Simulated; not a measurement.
Zone-centre modes in ZrS

Level of theory: DFT PBEsol, scalar-relativistic, plane waves, PAW. The runs took a 420 eV cutoff, a Γ-centred 20×20×20 mesh and Gaussian smearing (0.15 eV). No spin polarisation.

Reference structure (relaxed at this level; it needn't be the usual structure):

```
Zr S
1.0
     0.00000    2.58308    2.58308
     2.58308    0.00000    2.58308
     2.58308    2.58308    0.00000
Zr S
1 1
Direct
  0.00000 0.00000 0.00000
  0.50000 0.50000 0.50000
```

Harmonic modes by finite displacements of 0.02 Å, without the LO–TO term.

Q: At this geometry, is the structure stable against these modes?

A: Yes: no mode is imaginary beyond 10 cm⁻¹, and only the three translations lie near zero.

Q: List the wavenumbers in cm⁻¹.

A: 0, 0, 0, 260, 260, 260.

Cost: 1 run of about 1.2 core-minutes, on Intel Xeon Processor @ 2.70GHz (shared hosts).